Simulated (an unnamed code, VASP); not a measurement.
Two plane-wave programs on SnTe

Contents of INCAR:

```
ALGO = Fast ; EDIFF = 1E-6
ENCUT = 520 ; GGA = PE
ISIF = 2 ; ISMEAR = 0
LASPH = T ; LCHARG = T
LELF = T ; LREAL = F
LVHAR = T ; LWAVE = F
NBANDS = 17 ; NELM = 100
PREC = Accurate ; SIGMA = 0.05
```

Contents of KPOINTS:

```
k-points
0
Gamma
  8 8 8
```

Contents of POSCAR:

```
SnTe
1.0
    0.0000000000      3.5119839308      3.5119839308
    3.5119839308      0.0000000000      3.5119839308
    3.5119839308      3.5119839308      0.0000000000
Sn Te
1 1
Direct
    0.0000000000      0.0000000000      0.0000000000
    0.7500000000      0.7500000000      0.7500000000
```

Input for the unnamed code:

```yaml
crystal:
  lattice:
    - [0.0, 3.5119839308, 3.5119839308]
    - [3.5119839308, 0.0, 3.5119839308]
    - [3.5119839308, 3.5119839308, 0.0]
  atoms:
    - { symbol: Sn, position: [0.0, 0.0, 0.0] }
    - { symbol: Te, position: [0.75, 0.75, 0.75] }
basis:
  ecutwfc: 420
kpoints:
  mp_grid: { grid: [8, 8, 8] }
hamiltonian:
  xc: pbe
scf:
  occupations: { method: gaussian, width: 0.05 }
output:
  forces: true
  stress: true
  eigenvalues: true
```

Alike in both runs: task single point; functional PBE; k mesh 8 × 8 × 8; occupations gaussian, width 0.05 eV; no spin polarisation.

|  | VASP | unnamed code |
| --- | --- | --- |
| version | VASP 6.6.1 | unnamed code |
| potentials or method | VASP PAW PBE potentials, release 64 (Sn_d, Te) | scalar-relativistic, plane waves, PAW |
| plane-wave cutoff (eV) | 520 | 420 |
| valence electrons in the cell | 20 | 30 |

|  | VASP | unnamed code | unnamed code less VASP |
| --- | --- | --- | --- |
| gap on the k mesh at the Fermi level (eV) | none | none | - |
| pressure (GPa) | 2.2 | 2.2 | +0.03 |

A gap of «none» marks a metal or a gap that the smearing closes. The two sets of potentials don't hold the same shells in valence.

The runs have no spin-orbit coupling, so splittings on Te are missing.

How long it took:

- unnamed code: 9.1 s of wall time on 1 thread (processor not recorded), started by `dft run input.yaml --threads 1 --pin off --max-ram 1331MiB --backend cpu --events-out ev --progress --plain --runs-dir out`.

Each time is that of a single run on a shared host, so it is rough. A run may also have computed things that aren't shown. The unnamed code was a development build.
